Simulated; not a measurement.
Co3N:

```xyz
8
Lattice="4.5417 0.0000 0.0000 -2.2708 3.9332 0.0000 0.0000 0.0000 4.2755" Properties=species:S:1:pos:R:3 pbc="T T T"
Co    1.4699    0.0000    0.0000
Co    1.5359    2.6602    0.0000
Co    3.0717    0.0000    2.1378
Co   -0.7350    1.2730    0.0000
Co    0.7350    1.2730    2.1378
Co   -1.5359    2.6602    2.1378
N     0.0000    2.6221    1.0689
N     2.2708    1.3111    3.2067
```

The cell comes from a database or a generator and needn't be the stable form of this composition.

```yaml
Program: an electronic-structure code
Task: single point
Functional: PBE
Potentials_or_basis: built-in PAW
Cutoff: "420 eV (not typed: the program's choice for these potentials)"
k_mesh: 7 × 7 × 6
Occupations: fermi-dirac, width 0.05 eV
Spin: collinear spin, ferromagnetic start
Starting_moments: "[2.0, 2.0, 2.0, 2.0, 2.0, 2.0, 0.0, 0.0] μB"
```

On this cell: pressure 1.8 GPa; largest force 0.133 eV/Å; net moment 5.60 μB per cell; site moments Co +0.92; N -0.03 μB; band gap on the k mesh none (metal or under the smearing width).

The same run follows on a disturbed copy (atoms moved at random, drawn with an rms of 0.05 Å):

```xyz
8
Lattice="4.5417 0.0000 0.0000 -2.2708 3.9332 0.0000 0.0000 0.0000 4.2755" Properties=species:S:1:pos:R:3 pbc="T T T"
Co    1.4336    0.0038    0.0056
Co    1.6020    2.6608   -0.0277
Co    3.0789    0.0237    2.1350
Co   -0.7377    1.2355   -0.0478
Co    0.7358    1.2715    2.1281
Co   -1.5444    2.6793    2.1160
N     0.0181    2.6517    0.9739
N     2.2844    1.2888    3.1890
```

Task: What does the disturbed cell give?

Result: The energy (extrapolated to zero smearing) moves by +15.0 meV/atom; pressure 1.5 GPa; largest force 0.854 eV/Å; net moment 5.61 μB per cell; site moments Co +0.80, +0.87, +0.90, +0.86, +1.03, +1.05; N -0.03 μB; band gap on the k mesh none (metal or under the smearing width).

Forces on the atoms (eV/Å):
```
Co   0.518  0.244 -0.363
Co  -0.630 -0.257  0.200
Co  -0.213 -0.536 -0.595
Co   0.178  0.645  0.522
Co  -0.027  0.464 -0.292
Co   0.400 -0.331 -0.123
N    0.074 -0.471  0.708
N   -0.300  0.242 -0.057
```

Stress tensor (GPa, compression positive):
```
 1.24 -0.99  0.41
-0.99  1.02  0.30
 0.41  0.30  2.25
```

Time and hardware: of two timed runs behind this (PBE single point; inputs of 8 atoms), the shorter needed 15 s of wall time and the longer 71 s, on 4 threads of Intel Xeon Platinum 8375C (Ice Lake). Launch command: `dft run input.yaml --threads 4 --pin off --max-ram 10240MiB --backend cpu --events-out ev --progress --plain --runs-dir out`. The hosts were shared with other jobs. The program was a development build.
